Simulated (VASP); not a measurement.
CoTe: equation of state with PBE

The system is CoTe.

```
CELL_PARAMETERS angstrom
3.88600 0.00000 0.00000
-1.94300 3.36537 0.00000
0.00000 0.00000 5.36000
ATOMIC_POSITIONS crystal
Te 0.66667 0.33333 0.75000
Te 0.33333 0.66667 0.25000
Co 0.00000 0.00000 0.50000
Co 0.00000 0.00000 0.00000
```

```json
{
 "Program": "VASP 6.6.1",
 "Task": "equation of state",
 "Functional": "PBE",
 "Potentials or basis": "VASP PAW PBE potentials, release 64 (Te, Co)",
 "Cutoff": "520 eV",
 "k mesh": "8 × 8 × 5",
 "Occupations": "fermi-dirac, width 0.05 eV",
 "Spin": "collinear spin, ferromagnetic start",
 "Starting moments": "[0.0, 0.0, 2.0, 2.0] μB"
}
```

```json
{
  "Equilibrium volume": "17.54 Å³/atom",
  "Bulk modulus at fixed shape and positions": "113 GPa",
  "Pressure derivative of the bulk modulus": "5.3"
}
```

Energy against volume, from the lowest point:
| volume (Å³/atom) | energy (meV/atom) |
| --- | --- |
| 16.473 | 26.03 |
| 16.823 | 11.22 |
| 17.174 | 2.78 |
| 17.524 | 0.00 |
| 17.875 | 2.23 |
| 18.225 | 8.81 |
| 18.576 | 19.27 |

All runs of the series together: 12 min on 1 thread of Intel(R) Xeon(R) Platinum 8559C (Emerald Rapids) (shared host).

Caveat: the cell was scaled at fixed shape and fractional positions, which overstates the stiffness of a crystal with free parameters, most of all of layers and chains. The run has no spin-orbit coupling, so splittings on Te are missing.
